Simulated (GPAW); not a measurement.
## AlPt in GPAW: the effect of strain shear xy

AlPt:

```
Pt Al
1.0
     4.87893   -0.09758    0.00000
    -0.09758    4.87893    0.00000
     0.00000    0.00000    4.87893
Pt Al
4 4
Direct
  0.84494 0.65506 0.34494
  0.65506 0.34494 0.84494
  0.34494 0.84494 0.65506
  0.15506 0.15506 0.15506
  0.15597 0.34403 0.65597
  0.34403 0.65597 0.15597
  0.65597 0.15597 0.34403
  0.84403 0.84403 0.84403
```

The cell comes from a database or a generator and needn't be the stable form of this composition.

Alike in all runs:

- Program: GPAW 26.7.0
- Task: single point
- Functional: PBEsol
- Potentials or basis: PAW data sets generated in the run's folder for this functional
- Cutoff: 600 eV
- Basis: pw
- k mesh: 6 × 6 × 6
- Occupations: fermi-dirac, width 0.05 eV
- Spin: no spin polarisation
- Maxiter: 150

**Question.** One run gave: largest force 0.08 eV/Å. Which strain shear xy did it use?
A. 0.02
B. 0
C. 0.01
D. 0.04
E. -0.04

**Answer.** B.

```tsv
strain shear xy	largest force (eV/Å)
-0.04	0.15
-0.02	0.11
-0.01	0.09
0	0.08
0.01	0.09
0.02	0.11
0.04	0.15
```

Caveats: the density grid can change from cell to cell, which puts small steps into energies and stress.

Time and hardware: 7 timed runs behind this (PBEsol single point; inputs of 8 atoms) needed 2.5 to 6.9 min of wall time each (median 6.3 min), on one thread of Intel Xeon 6975P-C (Granite Rapids). The hosts were shared with other jobs, which can slow a run.
